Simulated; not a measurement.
Set up this calculation, as the native input.

| Property | Result |
| --- | --- |
| Task | phonons |
| Functional | PBE |
| Potentials or basis | built-in PAW |
| Cutoff | 420 eV (not typed: the program's choice for these potentials) |
| k mesh | 6 × 6 × 6 |
| Occupations | fixed |
| Spin | no spin polarisation |

The system is SnS.

```xyz
2
Lattice="0.0000 2.9000 2.9000 2.9000 0.0000 2.9000 2.9000 2.9000 0.0000" Properties=species:S:1:pos:R:3 pbc="T T T"
Sn    2.9000    2.9000    2.9000
S     0.0000    0.0000    0.0000
```

Measurements of this composition are mostly on another form, of space group No. 62.

The input as run:

input.yaml

```yaml
crystal:
  lattice:
    - [0.0, 2.9, 2.9]
    - [2.9, 0.0, 2.9]
    - [2.9, 2.9, 0.0]
  atoms:
    - { symbol: Sn, position: [0.5, 0.5, 0.5] }
    - { symbol: S, position: [0.0, 0.0, 0.0] }
hamiltonian:
  xc: pbe
  pseudopotentials: { kind: paw }
kpoints:
  mp_grid: { grid: [6, 6, 6] }
scf:
  occupations: { method: fixed }
phonons:
  method: dfpt
  dielectric: true
  rigid_motions: translations
```

Potentials or basis: built-in PAW.

The run is started by

```console
$ dft run input.yaml --threads 2 --pin off --max-ram 5632MiB --backend cpu --events-out ev --progress --plain --runs-dir out
```

Results of the run:

```yaml
Band_gap_on_the_k_mesh: 0.63 eV, direct
Highest_phonon_frequency_at_Γ_LO-TO_splitting_left_out: 26 cm⁻¹
```

Caveat: spin-orbit coupling is left out, which moves the levels of the heavy elements.

Run time: 80 s on 2 threads of Arm Neoverse V1 (shared host), peak memory 1.3 GiB.
